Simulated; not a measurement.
**Infrared modes and screening in KOH (P2_1)**

Perturbation theory with PBEsol on the PBEsol cell, ground state and force constants on a 6×6×4 mesh. Calculated for a static, non-magnetic cell.

It is monoclinic, P2_1 (No. 4); conventional cell a = 3.926 Å, b = 3.934 Å, c = 5.481 Å, β = 110.8°, 13.19 Å³ an atom. 

```
CELL_PARAMETERS angstrom
3.92550 0.00000 -0.02159
0.00000 3.93394 0.00000
-1.91654 0.00000 5.13476
ATOMIC_POSITIONS crystal
K 0.14010 0.24179 0.27914
K 0.85990 0.74179 0.72086
H 0.47054 0.09293 0.94149
H 0.52946 0.59293 0.05851
O 0.39799 0.26586 0.79967
O 0.60201 0.76586 0.20033
```

Optical modes without the longitudinal term:

| ω (cm⁻¹) | degeneracy | IR intensity, summed over the level ((D/Å)²/amu) |
| --- | --- | --- |
| 75 | 1 | 0.00 |
| 123 | 1 | 0.00 |
| 147 | 1 | 0.00 |
| 157 | 1 | 4.89 |
| 163 | 1 | 0.43 |
| 169 | 1 | 6.09 |
| 170 | 1 | 5.90 |
| 245 | 1 | 1.00 |
| 270 | 1 | 0.17 |
| 805 | 1 | 2.83 |
| 889 | 1 | 0.00 |
| 972 | 1 | 2.68 |
| 1147 | 1 | 0.87 |
| 3175 | 1 | 27.91 |
| 3275 | 1 | 19.91 |

The zone-centre optical frequencies run from 75 to 3275 cm⁻¹, none imaginary (the rest of the zone wasn't tested). With the long-range field the highest mode reaches 3307 cm⁻¹. 

The clamped-ion dielectric constant comes out as 2.53, 2.60 and 2.56 along x, y and z. With the ions relaxed, ε⁰ is 8.4, 9.0 and 8.2 along x, y and z. Born charges, averaged over directions: K +1.14, H +0.46, O -1.60 e.

For comparison, on the r2SCAN cell the mean ε∞ is 2.37 with r2SCAN (ground state on 6×6×4; least gap 4.57 eV in its run on 8×6×6 and the special points), 2.48 with PBE (ground state on 6×6×4; least gap 3.96 eV in its run on 8×6×6 and the special points).

Timing: 8 timed runs behind this took 14 s to 2 min of wall time each (median 82 s), on 4 threads of Arm Neoverse N1. For example: PBE band structure (6 atoms), 14 s; r2SCAN single point (6 atoms), 23 s; PBEsol relaxation (6 atoms), 63 s; PBE relaxation (6 atoms), 1.7 min; PBEsol phonon run, 1.7 min; r2SCAN relaxation (6 atoms), 2 min. Each time covers all that its run computed. The hosts were shared, so the times are rough. The program was a development build.
